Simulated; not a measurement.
GaP: from supercell energies to defect levels (H interstitial)

Method: DFT PBE, scalar-relativistic, plane waves, PAW. Settings: 420 eV cutoff, 2×2×2 k-mesh, Gaussian smearing of 0.01 eV, collinear spin in charge 0 alone.

Host crystal, relaxed:

```
Ga P
1.0
     0.00000    2.75256    2.75256
     2.75256    0.00000    2.75256
     2.75256    2.75256    0.00000
Ga P
1 1
Direct
  0.00000 0.00000 0.00000
  0.25000 0.25000 0.25000
```

The H interstitial was set at (0.500, 0.500, 0.500) of the host cell, in a supercell of 16 sites (334 Å³), relaxed at fixed cell in each charge q. The host's Kohn–Sham gap is 1.58 eV and its static dielectric constant 12.9 (mean). For each charge: the supercell's free energy over the neutral one with q electrons exchanged at the valence band top, F(q) − F(0) + qE_v; the image-charge term; and the term that aligns the potential far from the defect with the host's.

| q | F(q) − F(0) + qE_v (eV) | image charge (eV) | alignment (eV) |
| --- | --- | --- | --- |
| +1 | -0.053 | 0.233 | -0.132 |
| 0 | 0.000 | 0.000 | 0.000 |
| -1 | 0.714 | 0.233 | -0.104 |

Task: Add the terms and find the levels between neighbouring charges, ε(q/q′) = [A(q′) − A(q)]/(q − q′), with and without the two corrections.

Result: A(q): 0.048 eV for +1, 0.000 eV for 0, 0.844 eV for -1.
```
 level corrected (eV over E_v) uncorrected (eV)
(+1/0)                    -0.05              0.05
(0/-1)                     0.84              0.71
```

As a check, a point charge in a simple cubic cell of this volume has q²αe²/(2εL) = 0.229 q² eV (e² = 14.40 eV Å, α = 2.837, L = 6.94 Å); the shape of the real cell can change it somewhat. The term grows as q², so it pushes donor levels down and acceptor levels up. The program doubts the alignment for q = +1, -1, so levels beside it are uncertain by about that term.

Task: Which of these charges is lowest with the Fermi level at the valence band top, at mid-gap and at the conduction band bottom?

Result: The line A(q) + qE_F that lies lowest gives the charge: 0 at E_F = 0.00 eV, 0 at E_F = 0.79 eV, -1 at E_F = 1.58 eV. (+1/0) falls outside this Kohn–Sham gap, so the change of charge isn't reached within it; the real gap is usually wider and may hold a localised level, while a level that comes from a carrier in the host's bands only marks the band edge and moves with it. In charge +1, 0 the cell has partly filled levels, from a carrier spread over the host's bands, a defect level that the small cell broadens into a band, or a degenerate defect level that the symmetric start can't split, so the levels beside it are doubtful. In charge +1 the extra carrier may sit in the host's bands, sampled away from their edge; a term of -0.05 eV would put the level beside it at that edge (it also undoes corrections that don't apply to a spread carrier) and isn't included above. Charges beyond those computed could lie lower near the band edges.

Task: The neutral defect forms at 2.11 eV with atoms taken from and returned to the elements. What are the formation energies at those three Fermi levels, and what share of sites would hold the defect at 1200 K with E_F at mid-gap, if the host still stood at that temperature?

Result: E_f = E_f(0) + A(q) + qE_F = 2.11, 2.11, 1.37 eV. In the dilute limit the share is exp(−E_f/k_BT) = exp(−2.109/0.1034) = 1.4×10⁻⁹, leaving out degeneracy and vibrational entropy. This is the H-rich limit; a poorer supply of H, or a competing compound of it, raises E_f. The small cell and the narrow Kohn–Sham gap leave errors of tenths of an eV or more, which change the share by orders of magnitude.

Cost: 4 runs of about 2.2 core-minutes in all, on Arm Neoverse V1 (shared hosts).